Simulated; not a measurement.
HF on the (100) surface of TaC, space group Fm-3m (No. 225) (top face towards +c; held atoms: 1, 2, 3, 4, 5, 6, 7, 8), two molecules per 39.5 Å². Starting structure (random tilt, lowest atom H over a top C site; the molecule's atoms stand last):

```
CELL_PARAMETERS angstrom
6.28552 0.00000 0.00000
0.00000 6.28552 0.00000
0.00000 0.00000 22.53184
ATOMIC_POSITIONS crystal
Ta 0.25000 0.25000 0.35505
Ta 0.25000 0.75000 0.35505
Ta 0.75000 0.25000 0.35505
Ta 0.75000 0.75000 0.35505
C 0.50000 0.50000 0.35505
C 0.50000 0.00000 0.35505
C 0.00000 0.50000 0.35505
C 0.00000 0.00000 0.35505
Ta 0.50000 0.50000 0.45111
Ta 0.50000 0.00000 0.45111
Ta 0.00000 0.50000 0.45111
Ta 0.00000 0.00000 0.45111
C 0.75000 0.75000 0.44968
C 0.75000 0.25000 0.44968
C 0.25000 0.75000 0.44968
C 0.25000 0.25000 0.44968
Ta 0.75000 0.75000 0.54362
Ta 0.75000 0.25000 0.54362
Ta 0.25000 0.75000 0.54362
Ta 0.25000 0.25000 0.54362
C 0.00000 0.00000 0.55277
C 0.00000 0.50000 0.55277
C 0.50000 0.00000 0.55277
C 0.50000 0.50000 0.55277
F 0.35922 0.45661 0.65694
H 0.50000 0.50000 0.65307
F 0.05099 0.13820 0.65783
H 0.00000 0.00000 0.65396
```

Method: DFT PBE+D3(BJ), scalar-relativistic, plane waves, PAW. Settings: cutoff 420 eV, Γ-centred mesh 3×3×1 on the computed 28-atom cell, Gaussian smearing of 0.10 eV; no spin polarisation. The cell repeats along c with a dipole correction in the vacuum.

E_ads is per molecule, from the clean relaxed slab and the free relaxed molecule; negative means bound; no zero-point or thermal terms, forces under 0.04 eV/Å, and the free molecule is spin-polarised where open-shell. Heights count from the highest slab atom.

(1) What does it relax to?

Each end is the local minimum that its start leads to.

Results:

(1) E_ads = -0.58 eV; the molecule stays whole. Final structure after 16 steps:

```xyz
28
Lattice="6.2855 0.0000 0.0000 0.0000 6.2855 0.0000 0.0000 0.0000 22.5318" Properties=species:S:1:pos:R:3 pbc="T T T"
Ta    1.5714    1.5714    8.0000
Ta    1.5714    4.7141    8.0000
Ta    4.7141    1.5714    8.0000
Ta    4.7141    4.7141    8.0000
C     3.1428    3.1428    8.0000
C     3.1428    0.0000    8.0000
C     0.0000    3.1428    8.0000
C     0.0000    0.0000    8.0000
Ta    3.0950    3.1409   10.1761
Ta    3.0896    0.0049   10.1635
Ta    0.0539    3.1408   10.1638
Ta    0.0486    0.0048   10.1760
C     4.7142    4.7152   10.1277
C     4.7148    1.5725   10.1278
C     1.5696    4.7176   10.1178
C     1.5736    1.5748   10.1174
Ta    4.7092    4.7053   12.2305
Ta    4.7213    1.5619   12.2316
Ta    1.5560    4.7226   12.2677
Ta    1.5874    1.5794   12.2686
C    -0.0127   -0.0068   12.4871
C    -0.0160    3.1403   12.4171
C     3.1608   -0.0035   12.4164
C     3.1572    3.1366   12.4843
F     1.9687    4.3305   14.6024
H     2.5816    3.6978   14.1426
F     7.4713    7.4761   14.6031
H     6.8587    6.8404   14.1496
```

Wall time of the runs, where recorded: PBE+D3(BJ) cell relaxation (2 atoms), 4.9 s; PBE+D3(BJ) single point (3 runs, 4 to 28 atoms), 1.7 to 21 s each; PBE+D3(BJ) relaxation (3 runs, 24 to 28 atoms), 48 s to 5.7 min each. They ran on 4 threads of various Arm Neoverse and Intel Xeon processors. Launch command of the longest: `dft run input.yaml --threads 4 --pin off --max-ram 10240MiB --backend cpu --events-out ev --progress --plain --runs-dir out`. The times give a sense of scale, and aren't a controlled comparison. The hosts were shared, and the program was a development build.
